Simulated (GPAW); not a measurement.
Wanted: an ASE script for a GPAW 26.7.0 run.

```
Task                : relaxation of cell and atoms
Functional          : PBEsol
Potentials or basis : PAW data sets generated in the run's folder for this functional
Cutoff              : 600 eV
Basis               : pw
k mesh              : 6 × 6 × 6
Occupations         : fermi-dirac, width 0.05 eV
Spin                : collinear spin, ferromagnetic start
Starting moments    : [4.0, 4.0, 4.0, 0.0] μB
Maxiter             : 150
Optimizer           : BFGS
Fmax                : 0.02 eV/Å
Max steps           : 60
Convergence         : density=1e-05 forces=0.0001
```

The system is Mn3Si.

```
CELL_PARAMETERS angstrom
0.00000 2.86100 2.86100
2.86100 0.00000 2.86100
2.86100 2.86100 0.00000
ATOMIC_POSITIONS crystal
Mn 0.75000 0.75000 0.75000
Mn 0.25000 0.25000 0.25000
Mn 0.50000 0.50000 0.50000
Si 0.00000 0.00000 0.00000
```

One way to write it, as run:

run.py

```python
from ase import Atoms
from ase.filters import FrechetCellFilter
from ase.io import write
from ase.optimize import BFGS
from gpaw import GPAW, PW, setup_paths

setup_paths.insert(0, '.')

atoms = Atoms(['Mn', 'Mn', 'Mn', 'Si'],
              cell=[[0.0, 2.861, 2.861],
                    [2.861, 0.0, 2.861],
                    [2.861, 2.861, 0.0]],
              scaled_positions=[[0.75, 0.75, 0.75],
                                [0.25, 0.25, 0.25],
                                [0.5, 0.5, 0.5],
                                [0.0, 0.0, 0.0]],
              pbc=True)
atoms.set_initial_magnetic_moments([4.0, 4.0, 4.0, 0.0])

calc = GPAW(mode=PW(600),
            xc='PBEsol',
            kpts={'size': (6, 6, 6), 'gamma': True},
            occupations={'name': 'fermi-dirac', 'width': 0.05},
            nbands=44,
            convergence={'density': 1e-05, 'forces': 0.0001},
            maxiter=150,
            txt='gpaw.txt')
atoms.calc = calc
opt = BFGS(FrechetCellFilter(atoms), trajectory='relax.traj', logfile='-')
done = opt.run(fmax=0.02, steps=60)
calc.write('gs.gpw')
write('result.traj', atoms)
print('Converged:', done)
print('Cell:', atoms.cell.cellpar().round(4))
print('Volume:', round(atoms.get_volume(), 4))
print(atoms.get_scaled_positions().round(5))
```

Potentials or basis: PAW data sets generated in the run's folder for this functional, pw.

Run with:

```console
$ gpaw-setup -f PBEsol Mn Si
$ OMP_NUM_THREADS=1 python run.py
```

It gave:

```json
{"Relaxed volume": "10.88 Å³/atom", "Relaxed cell": "a = 3.948 Å, b = 3.948 Å, c = 3.948 Å, α = 60.00°, β = 60.00°, γ = 60.00°", "Space group after relaxing (to 0.05 Å)": "Fm-3m (No. 225)", "Energy gained by relaxing": "39.9 meV/atom", "Ionic steps": "4", "Pressure after relaxing": "-0.1 GPa", "Band gap on the k mesh": "none (metal or under the smearing width)", "Net moment": "1.07 μB per cell", "Site moments": "Mn -0.59, +2.19; Si +0.03 μB"}
```

Caveat: each step starts from the last one's moments, so a moment once lost doesn't come back; the real-space grid changes only in steps as the cell moves.

It took 7 min on 1 thread of Intel(R) Xeon(R) Platinum 8375C CPU @ 2.90GHz (Ice Lake), with other jobs on the host, peak memory 0.29 GiB.
